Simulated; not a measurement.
Input and command of a calculation (plane waves; scalar-relativistic PAW potentials unless the input names others):

```yaml
crystal:
  lattice:
    - [2.2972989342, 2.2972989342, 0.0]
    - [-2.2972989342, 2.2972989342, 0.0]
    - [0.0, 0.0, 4.4567599323]
  atoms:
    - { symbol: Zr, position: [0.5, 0.5, 0.0] }
    - { symbol: Zr, position: [0.0, 0.0, 0.5] }
    - { symbol: "N", position: [0.0, 0.0, 0.0] }
    - { symbol: "N", position: [0.5, 0.5, 0.5] }
basis:
  ecutwfc: 420
kpoints:
  mp_grid: { grid: [16, 16, 12] }
hamiltonian:
  xc: pbe
scf:
  occupations: { method: gaussian, width: 0.1 }
  mixing: { preconditioner: kerker }
output:
  forces: true
  eigenvalues: true
  stress: true
```

```bash
dft run input.yaml --threads 1 --pin off --max-ram 2560MiB --backend cpu --events-out ev --progress --plain --runs-dir out
```

Abridged log:
```
Basis set: ecut = 420 eV, 919 PW (Γ), exchange–correlation on 48×48×60 points (8 copies of the dense FFT grid, shifted against one another)
Bands: 21, of which v1, the nominal top of the filled ones, is band 17 counted from 1 (16 counted from 0)
Symmetry: 32 space group operations
k-points: 315 of 3072
SCF iter   1: F=—  HF=-9142.545517 eV  |F-HF|=—  |Δ(HF+E_count)|=         —  Δρ=1.35e-3  dr2=7.57e-4  ethr=1.77e-3  ⟨swp⟩=4.5  Hψ=27803  notcnv=0
SCF iter   2: F=—  HF=-9142.544207 eV  |F-HF|=—  |Δ(HF+E_count)|=   1.31e-3  Δρ=4.89e-4  dr2=3.77e-5  ethr=2.23e-6  ⟨swp⟩=2.1  Hψ=14277  notcnv=0
SCF iter   3: F=—  HF=-9142.544531 eV  |F-HF|=—  |Δ(HF+E_count)|=   3.24e-4  Δρ=2.38e-4  dr2=9.79e-6  ethr=1.11e-7  ⟨swp⟩=2.4  Hψ=10069  notcnv=0
SCF iter   4: F=—  HF=-9142.544544 eV  |F-HF|=—  |Δ(HF+E_count)|=   1.24e-5  Δρ=2.87e-5  dr2=2.43e-7  ethr=2.88e-8  ⟨swp⟩=2.6  Hψ=11028  notcnv=0
SCF iter   5: F=-9142.544544 eV  HF=-9142.544544 eV  |F-HF|=2.67e-10  |Δ(HF+E_count)|=   8.41e-8  Δρ=7.23e-6  dr2=1.91e-8  ethr=7.16e-10  ⟨swp⟩=2.7  Hψ=12180  notcnv=0
SCF iter   6: F=-9142.544544 eV  HF=-9142.544544 eV  |F-HF|=5.64e-11  |Δ(HF+E_count)|=   3.66e-9  Δρ=1.57e-6  dr2=6.69e-10  ethr=5.63e-11  ⟨swp⟩=2.7  Hψ=21690  notcnv=0
SCF 1 converged in 6 iterations: F = -9142.544544 eV  dr2 = 6.69e-10
SCF converged after 6 iterations
Free energy (F): -9142.544544 eV
Harris-Foulkes:  -9142.544544 eV  (|F-HF|=5.64e-11)
Internal energy: -9142.538632 eV  (E = F + TS)
E sigma→0 (E₀):  -9142.541588 eV
Entropy (-TS):   -0.005911 eV (-1.478 meV/atom)
Fermi energy:    18.148406 eV
--- Forces (eV/Å), atoms counted from 1 ---
  atom   1  Zr     0.00000000     0.00000000     0.00000000
  atom   2  Zr     0.00000000     0.00000000     0.00000000
  atom   3  N      0.00000000     0.00000000     0.00000000
  atom   4  N      0.00000000     0.00000000     0.00000000
--- Stress (GPa, compression-positive) ---
        3.409152       0.000000       0.000000
        0.000000       3.409152       0.000000
        0.000000       0.000000      19.252529
  P = ⅓ Tr σ = 8.6903 GPa (86.903 kbar)
```

Apart from outputs and empty bands, the input differs from a reference run on usual settings in scf.mixing.preconditioner: not typed → "kerker". The reference, at the same geometry (not necessarily relaxed), gave pressure 8.69 GPa, largest force 0.000 eV/Å, no gap on the mesh. This run converged in 6 SCF iterations (reference: 6) with an energy at zero smearing within 0.01 meV/atom of the reference's, pressure 8.69 GPa, largest force 0.000 eV/Å, no gap on the mesh.

The run took 9.2 s on 1 thread of Intel(R) Xeon(R) Platinum 8488C (Sapphire Rapids), with other jobs on the host, peak memory 0.54 GiB.